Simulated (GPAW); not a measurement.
# CaS (Oldhamite) (Fm-3m) in GPAW: convergence with k mesh

Aim: find how far k mesh must go before the results for CaS (Oldhamite) settle, at LDA. This setting moves, with any that are tied to it; all else stays.

Program: GPAW 26.7.0. These are calculated values, not measurements. Logs are shortened: lines on timing, memory, paths and dates and some standing lists are left out, and cuts for length are marked. The log counts tension as positive stress, the text compression.

## (1) The crystal as given

The structure is cubic, space group Fm-3m (No. 225). The conventional cell has a = 5.686 Å, b = 5.686 Å, c = 5.686 Å, α = 90.00°, β = 90.00°, γ = 90.00°. Around Ca (site symmetry m-3m) lie 6 S at 2.84 Å. S (site symmetry m-3m) has 6 Ca at 2.84 Å as nearest neighbours.

## (2) With k mesh 2 × 2 × 2

run.py reads:

```python
from ase import Atoms
from ase.dft.bandgap import bandgap
from ase.io import write
from ase.units import GPa
from gpaw import GPAW, PW

atoms = Atoms(['Ca', 'S'],
              cell=[[0.0, 2.843, 2.843],
                    [2.843, 0.0, 2.843],
                    [2.843, 2.843, 0.0]],
              scaled_positions=[[0.0, 0.0, 0.0],
                                [0.5, 0.5, 0.5]],
              pbc=True)

calc = GPAW(mode=PW(600),
            xc='LDA',
            kpts={'size': (2, 2, 2), 'gamma': True},
            occupations={'name': 'fermi-dirac', 'width': 0.05},
            nbands=16,
            convergence={'density': 1e-05, 'energy': 1e-05},
            maxiter=100,
            txt='gpaw.txt')
atoms.calc = calc
energy = atoms.get_potential_energy()
forces = atoms.get_forces()
stress = atoms.get_stress()
calc.write('gs.gpw')
write('result.traj', atoms)
print(f'Energy: {energy:.6f} eV')
print('Forces (eV/A):')
print(forces.round(4))
print('Stress (GPa):', (stress / GPa).round(3))
print('Fermi level:', round(calc.get_fermi_level(), 4), 'eV')
print(f'Gap: {bandgap(calc)[0]:.4f} eV, direct: {bandgap(calc, direct=True)[0]:.4f} eV')
```

Potentials or basis: the program's PAW data sets (release 1.2.1) made for this functional, pw.

Started as:

```
> OMP_NUM_THREADS=1 python run.py
```

gpaw.txt:

```text
__  _  _
 | _ |_)|_||  |
 |__||  | ||/\| - 26.7.0

Input parameters:
  mode=PW(ecut=600.0),
  convergence={'density': 1e-05, 'energy': 1e-05},
  kpts=MonkhorstPack(size=(2, 2, 2), gamma=True),
  maxiter=100,
  nbands=16,
  occupations=Occupations(name='fermi-dirac', width=0.05),
  xc=XC(name='LDA')

Diagonalizing LCAO Hamiltonian
Converting LCAO to pw mode

                S

       Ca

Atoms  # Å, Bohr magnetons
|   | symbol |        x |        y |        z |    initial magnetic moments |
|---|--------|----------|----------|----------|-----------------------------|
| 0 |     Ca | 0.000000 | 0.000000 | 0.000000 | ( 0.0000,  0.0000,  0.0000) |
| 1 |      S | 2.843000 | 2.843000 | 2.843000 | ( 0.0000,  0.0000,  0.0000) |

Unit cell  # Å
| periodic |        x |        y |        z |  lengths |    angles |
|----------|----------|----------|----------|----------|-----------|
|      yes | 0.000000 | 2.843000 | 2.843000 | 4.020609 | 60.000000 |
|      yes | 2.843000 | 0.000000 | 2.843000 | 4.020609 | 60.000000 |
|      yes | 2.843000 | 2.843000 | 0.000000 | 4.020609 | 60.000000 |

Number of symmetries: 48
Symmetry operations  # r_c * U_cc + t_c -> r_c
|    | kind |            matrix            |
|----|------|------------------------------|
|  0 |  σ   |  1, 0, 0,  1, 0,-1,  1,-1, 0 |
|  1 |  C2  |  1, 0, 0,  1,-1, 0,  1, 0,-1 |
|  2 |  E   |  1, 0, 0,  0, 1, 0,  0, 0, 1 |
|  3 |  σ   |  1, 0, 0,  0, 0, 1,  0, 1, 0 |
|  4 |  C4  |  1, 0,-1,  1, 0, 0,  1,-1, 0 |
|  5 |  S6  |  1, 0,-1,  1,-1, 0,  1, 0, 0 |
|  6 |  σ   |  1, 0,-1,  0, 1,-1,  0, 0,-1 |
|  7 |  C3  |  1, 0,-1,  0, 0,-1,  0, 1,-1 |
|  8 |  S6  |  1,-1, 0,  1, 0, 0,  1, 0,-1 |
|  9 |  C4  |  1,-1, 0,  1, 0,-1,  1, 0, 0 |
| 10 |  C3  |  1,-1, 0,  0,-1, 1,  0,-1, 0 |
| 11 |  σ   |  1,-1, 0,  0,-1, 0,  0,-1, 1 |
| 12 |  σ   |  0, 1, 0,  1, 0, 0,  0, 0, 1 |
| 13 |  C4  |  0, 1, 0,  0, 1,-1, -1, 1, 0 |
| 14 |  C3  |  0, 1, 0,  0, 0, 1,  1, 0, 0 |
| 15 |  S6  |  0, 1, 0, -1, 1, 0,  0, 1,-1 |
| 16 |  C2  |  0, 1,-1,  1, 0,-1,  0, 0,-1 |
| 17 |  σ   |  0, 1,-1,  0, 1, 0, -1, 1, 0 |
| 18 |  S4  |  0, 1,-1,  0, 0,-1,  1, 0,-1 |
| 19 |  C4  |  0, 1,-1, -1, 1, 0,  0, 1, 0 |
| 20 |  C3  |  0, 0, 1,  1, 0, 0,  0, 1, 0 |
| 21 |  σ   |  0, 0, 1,  0, 1, 0,  1, 0, 0 |
| 22 |  S6  |  0, 0, 1,  0,-1, 1, -1, 0, 1 |
| 23 |  C4  |  0, 0, 1, -1, 0, 1,  0,-1, 1 |
| 24 |  S4  |  0, 0,-1,  1, 0,-1,  0, 1,-1 |
| 25 |  C3  |  0, 0,-1,  0, 1,-1,  1, 0,-1 |
| 26 |  C2  |  0, 0,-1,  0,-1, 0, -1, 0, 0 |
| 27 |  S6  |  0, 0,-1, -1, 0, 0,  0,-1, 0 |
| 28 |  S4  |  0,-1, 1,  1,-1, 0,  0,-1, 0 |
| 29 |  C4  |  0,-1, 1,  0, 0, 1, -1, 0, 1 |
| 30 |  C2  |  0,-1, 1,  0,-1, 0,  1,-1, 0 |
| 31 |  σ   |  0,-1, 1, -1, 0, 1,  0, 0, 1 |
| 32 |  C3  |  0,-1, 0,  1,-1, 0,  0,-1, 1 |
| 33 |  S6  |  0,-1, 0,  0, 0,-1, -1, 0, 0 |
| 34 |  S4  |  0,-1, 0,  0,-1, 1,  1,-1, 0 |
| 35 |  C2  |  0,-1, 0, -1, 0, 0,  0, 0,-1 |
| 36 |  C2  | -1, 1, 0,  0, 1, 0,  0, 1,-1 |
| 37 |  S6  | -1, 1, 0,  0, 1,-1,  0, 1, 0 |
| 38 |  S4  | -1, 1, 0, -1, 0, 1, -1, 0, 0 |
| 39 |  C3  | -1, 1, 0, -1, 0, 0, -1, 0, 1 |
| 40 |  S6  | -1, 0, 1,  0, 0, 1,  0,-1, 1 |
| 41 |  C2  | -1, 0, 1,  0,-1, 1,  0, 0, 1 |
| 42 |  C3  | -1, 0, 1, -1, 1, 0, -1, 0, 0 |
| 43 |  S4  | -1, 0, 1, -1, 0, 0, -1, 1, 0 |
| 44 |  C2  | -1, 0, 0,  0, 0,-1,  0,-1, 0 |
| 45 |  i   | -1, 0, 0,  0,-1, 0,  0, 0,-1 |
| 46 |  σ   | -1, 0, 0, -1, 1, 0, -1, 0, 1 |
| 47 |  C2  | -1, 0, 0, -1, 0, 1, -1, 1, 0 |

BZ-sampling:
  Number of BZ points: 8
  Number of IBZ points: 3

  Monkhorst-Pack size: [2, 2, 2]
  Monkhorst-Pack shift: [0.25, 0.25, 0.25]

K-points  # in reciprocal-cell coordinates
|   |                                coordinates |     weight |
|---|--------------------------------------------|------------|
| 0 | (  0.00000000,   0.00000000,   0.00000000) | 0.12500000 |
| 1 | (  0.50000000,   0.50000000,   0.00000000) | 0.37500000 |
| 2 | (  0.50000000,   0.50000000,   0.50000000) | 0.50000000 |

Plane wave coefficients: 1538
Cutoff: 600.0 eV

Spin-components: 1 (collinear spins)
Bands:           16
Projectors:      10
Spin-degeneracy: 2
Datatype:        complex128

Parallelization:
  kpt:    1
  domain: 1
  band:   1

Density:
  Valence electrons: 16.0
  Components: 1
  Grid points: [24 24 24]
  Charge: 0.0  # |e|

Potential:
  Grid points: [24 24 24]

species:
  Ca:
    name:    Calcium
    Z:       20.0
    valence: 10
    core:    10
    charge:  0.0  # [|e|]
    compensation charges:
      type: gauss
      rc: 0.37  # [Å]
      lmax: 2
    cutoffs:
      filter: 2.10  # [Å]
      core: 1.17  # [Å]
    projectors
    | kind |    occ | energy [eV] | rcut [Å] |
    |------|--------|-------------|----------|
    |   3s |  2.000 |     -46.826 |    1.175 |
    |   4s |  2.000 |      -3.864 |    1.175 |
    |   3p |  6.000 |     -27.986 |    1.154 |
    |    p |        |      -0.774 |    1.154 |
    |    d |        |       0.000 |    0.937 |

    Using partial waves for Ca as LCAO basis

  S:
    name:    Sulfur
    Z:       16.0
    valence: 6
    core:    10
    charge:  0.0  # [|e|]
    compensation charges:
      type: gauss
      rc: 0.24  # [Å]
      lmax: 2
    cutoffs:
      filter: 1.77  # [Å]
      core: 1.66  # [Å]
    projectors
    | kind |    occ | energy [eV] | rcut [Å] |
    |------|--------|-------------|----------|
    |   3s |  2.000 |     -17.278 |    0.974 |
    |   3p |  4.000 |      -7.106 |    0.979 |
    |    s |        |       9.933 |    0.974 |
    |    p |        |      20.105 |    0.979 |
    |    d |        |       0.000 |    0.900 |

    Using partial waves for S as LCAO basis

Reference energy: -29290.996798  # eV

eigensolver:
  PPCG
  Converge bands: occupied
  niter=2

density mixing:
  MSR1-Mixer
  Pratt-step length: 0.05
  Maximum mixing coefficient: 0.75
  Old densities: 10
  SVD Regularization: 0.005
  Good broyden scale: 1.0
  Trust region scale: 1.0
  Backstep threshold: 4.0
  History deletion threshold: 6.0
  Fourier metric: weight=20.0, sigma=0.015

occupation numbers:
  Fermi-Dirac:
    width: 0.0500  # eV

poisson solver:
  ecut: 4800.0  # eV

xc functional:
  name: None

convergence criteria:
- Maximum integral of absolute [dens]ity change: 1e-05 electrons / valence electron
- Maximum [total energy] change in last 3 cyles: 1e-05 eV / valence electron
- Maximum integral of absolute [eigenst]ate change: 4e-08 eV^2 / valence electron
maximum number of iterations: 100

SCF iterations
|iter     | |      energy | eigst |  dens |
|---------|-|-------------|-------|-------|
|iter:   1| |  -11.166844 | +0.18 |       |
|iter:   2| |  -11.121780 | -1.91 | -1.09 |
|iter:   3| |  -10.880589 | -1.93 | -1.12 |
|iter:   4| |  -10.874117 | -3.52 | -1.60 |
|iter:   5| |  -10.874322 | -4.38 | -2.00 |
|iter:   6| |  -10.874334 | -5.58 | -2.88 |
|iter:   7| |  -10.874335c| -7.06 | -3.52 |
|iter:   8| |  -10.874335c| -8.25c| -4.13 |
|iter:   9| |  -10.874335c| -8.99c| -5.09c|

Converged in 9 steps
Energy contributions relative to reference atoms: (reference = -29290.996798)

Energy contributions:
  Kinetic:          11.002407
  Coulomb:          -8.066293
  Zero:             -0.553493
  External:          0.000000
  Xc:              -13.256956
  Entropy:          -0.000000
  Spinorbit:         0.000000
  ----------------------------
  Free energy:     -10.874335
  Extrapolated:    -10.874335

dipole moment: (-18.822887, -18.822887, -18.822887)  # |e|*Ang

Fermi level: 5.216
Eigenvalues  # (at kpt = [0.000, 0.000, 0.000])
| band index |      eig [eV] | occ [0-2] |
|------------|---------------|-----------|
|          0 |       -34.890 |     2.000 |
|          1 |       -16.138 |     2.000 |
|          2 |       -16.138 |     2.000 |
|          3 |       -16.138 |     2.000 |
|          4 |        -7.049 |     2.000 |
|          5 |         4.261 |     2.000 |
|          6 |         4.261 |     2.000 |
|          7 |         4.261 |     2.000 |
|          8 |         7.961 |     0.000 |
|          9 |         7.961 |     0.000 |
|         10 |         7.961 |     0.000 |
|         11 |         8.005 |     0.000 |
|         12 |         8.596 |     0.000 |
|         13 |         8.596 |     0.000 |
|         14 |        14.663 |     0.000 |
|         15 |        17.045 |     0.000 |

Gap: 1.909 eV
Transition (v -> c):
  (s=0, k=0, n=7, [0.00, 0.00, 0.00]) -> (s=0, k=1, n=8, [0.50, 0.50, 0.00])
Direct/indirect transitions are different
Direct gap: 2.770 eV
Transition at: (s=0, k=1, n=7, [0.50, 0.50, 0.00])

Forces  # eV/Ang
|        x |        y |        z |
|----------|----------|----------|
| -0.00000 | -0.00000 | -0.00000 |  # Ca   0
| -0.00000 |  0.00000 |  0.00000 |  # S    1

Stress tensor  # eV/Ang^3
|        x |         y |         z |
|----------|-----------|-----------|
| 0.001846 |  0.000000 |  0.000000 |
| 0.000000 |  0.001846 | -0.000000 |
| 0.000000 | -0.000000 |  0.001846 |

# Writing to gs.gpw (mode='')
```

stdout:

```text
Energy: -10.874335 eV
Forces (eV/A):
[[-0. -0. -0.]
 [-0.  0.  0.]]
Stress (GPa): [ 0.296  0.296  0.296 -0.     0.     0.   ]
Fermi level: 5.216 eV
Gap: 1.9086 eV, direct: 2.7697 eV
```

It took 3.1 s on 1 thread of Arm Neoverse V1, shared host; peak memory 0.13 GiB.

What came out:

- Free energy: -10.8743 eV
- Pressure: -0.3 GPa
- Band gap on the k mesh: 1.91 eV, indirect (least direct gap 2.77 eV)

## (3) With k mesh 3 × 3 × 3

Edit run.py of step 2 so:

```diff
@@ -16,3 +16,3 @@
             xc='LDA',
-            kpts={'size': (2, 2, 2), 'gamma': True},
+            kpts={'size': (3, 3, 3), 'gamma': True},
             occupations={'name': 'fermi-dirac', 'width': 0.05},
```

Potentials or basis: the program's PAW data sets (release 1.2.1) made for this functional, pw.

Started as:

```
> OMP_NUM_THREADS=1 python run.py
```

Run time: 3.6 s. Hardware: 1 thread of Arm Neoverse V1, shared host; peak memory 0.13 GiB.

Results:

| Property | Result |
| --- | --- |
| Free energy | -11.4366 eV |
| Pressure | -3.0 GPa |
| Band gap on the k mesh | 2.47 eV, indirect (least direct gap 3.18 eV) |

## (4) With k mesh 4 × 4 × 4

Edit run.py of step 3 so:

```diff
@@ -16,3 +16,3 @@
             xc='LDA',
-            kpts={'size': (3, 3, 3), 'gamma': True},
+            kpts={'size': (4, 4, 4), 'gamma': True},
             occupations={'name': 'fermi-dirac', 'width': 0.05},
```

Started as:

```
> OMP_NUM_THREADS=1 python run.py
```

Run time: 5.4 s. Hardware: 1 thread of Arm Neoverse V1, shared host; peak memory 0.14 GiB.

What came out:

| Item | Value |
| --- | --- |
| Free energy | -11.4977 eV |
| Pressure | -3.4 GPa |
| Band gap on the k mesh | 2.15 eV, indirect (least direct gap 2.98 eV) |

## (5) With k mesh 5 × 5 × 5

Edit run.py of step 4 so:

```diff
@@ -16,3 +16,3 @@
             xc='LDA',
-            kpts={'size': (4, 4, 4), 'gamma': True},
+            kpts={'size': (5, 5, 5), 'gamma': True},
             occupations={'name': 'fermi-dirac', 'width': 0.05},
```

Started as:

```
> OMP_NUM_THREADS=1 python run.py
```

Run time: 6.3 s. Hardware: 1 thread of Arm Neoverse V1, shared host; peak memory 0.14 GiB.

Results (log left out):

| Item | Value |
| --- | --- |
| Free energy | -11.5080 eV |
| Pressure | -3.5 GPa |
| Band gap on the k mesh | 2.29 eV, indirect (least direct gap 3.08 eV) |

## (6) With k mesh 6 × 6 × 6

Edit run.py of step 5 so:

```diff
@@ -16,3 +16,3 @@
             xc='LDA',
-            kpts={'size': (5, 5, 5), 'gamma': True},
+            kpts={'size': (6, 6, 6), 'gamma': True},
             occupations={'name': 'fermi-dirac', 'width': 0.05},
```

Potentials or basis: the program's PAW data sets (release 1.2.1) made for this functional, pw.

Started as:

```
> OMP_NUM_THREADS=1 python run.py
```

Wall time 9.1 s (1 thread of Arm Neoverse V1, shared host); peak memory 0.14 GiB.

The run converged. Its results:

```yaml
Free_energy: -11.5101 eV
Pressure: -3.5 GPa
Band_gap_on_the_k_mesh: 2.16 eV, indirect (least direct gap 2.99 eV)
```

## (7) With k mesh 7 × 7 × 7

Edit run.py of step 6 so:

```diff
@@ -16,3 +16,3 @@
             xc='LDA',
-            kpts={'size': (6, 6, 6), 'gamma': True},
+            kpts={'size': (7, 7, 7), 'gamma': True},
             occupations={'name': 'fermi-dirac', 'width': 0.05},
```

Started as:

```
> OMP_NUM_THREADS=1 python run.py
```

It took 11 s on 1 thread of Arm Neoverse V1, shared host; peak memory 0.14 GiB.

It converged, with:

| Property | Result |
| --- | --- |
| Free energy | -11.5106 eV |
| Pressure | -3.6 GPa |
| Band gap on the k mesh | 2.23 eV, indirect (least direct gap 3.04 eV) |

## (8) With k mesh 9 × 9 × 9

Edit run.py of step 7 so:

```diff
@@ -16,3 +16,3 @@
             xc='LDA',
-            kpts={'size': (7, 7, 7), 'gamma': True},
+            kpts={'size': (9, 9, 9), 'gamma': True},
             occupations={'name': 'fermi-dirac', 'width': 0.05},
```

Started as:

```
> OMP_NUM_THREADS=1 python run.py
```

Run time: 18 s. Hardware: 1 thread of Arm Neoverse V1, shared host; peak memory 0.15 GiB.

It converged, with:

```yaml
Free_energy: -11.5108 eV
Pressure: -3.6 GPa
Band_gap_on_the_k_mesh: 2.20 eV, indirect (least direct gap 3.02 eV)
```

## (9) With k mesh 11 × 11 × 11

Edit run.py of step 8 so:

```diff
@@ -16,3 +16,3 @@
             xc='LDA',
-            kpts={'size': (9, 9, 9), 'gamma': True},
+            kpts={'size': (11, 11, 11), 'gamma': True},
             occupations={'name': 'fermi-dirac', 'width': 0.05},
```

Potentials or basis: the program's PAW data sets (release 1.2.1) made for this functional, pw.

Started as:

```
> OMP_NUM_THREADS=1 python run.py
```

Wall time 27 s (1 thread of Arm Neoverse V1, shared host); peak memory 0.17 GiB.

Results (log left out):

| Quantity | Value |
| --- | --- |
| Free energy | -11.5108 eV |
| Pressure | -3.6 GPa |
| Band gap on the k mesh | 2.19 eV, indirect (least direct gap 3.01 eV) |

## (10) Summary

```tsv
k mesh	energy less the tightest run, at zero smearing (meV/atom)	pressure (GPa)	gap on the mesh (eV)	SCF cycles	CPU time (s)	peak memory (GiB)
2 × 2 × 2	318.23	-0.30	1.909	9	3	0.13
3 × 3 × 3	37.11	-3.04	2.467	10	3.6	0.13
4 × 4 × 4	6.54	-3.44	2.152	10	5.4	0.14
5 × 5 × 5	1.40	-3.52	2.290	10	6.3	0.14
6 × 6 × 6	0.35	-3.55	2.163	10	9.1	0.14
7 × 7 × 7	0.09	-3.55	2.230	10	11	0.14
9 × 9 × 9	0.00	-3.55	2.204	10	18	0.15
11 × 11 × 11	0.00	-3.55	2.191	10	27	0.17
```

Against the tightest run, the energy stays within 1 meV/atom from 6 × 6 × 6 on; the pressure stays within 0.1 GPa from 5 × 5 × 5 on. Not settled before the last step: the gap on the mesh (to 0.01 eV). Meshes of other sizes hit other points, so gaps and Fermi surfaces needn't settle smoothly. The tightest run that finished is the yardstick and may itself not be fully converged.

Caveats: an odd mesh through Γ misses points on the zone boundary, where band edges often lie.
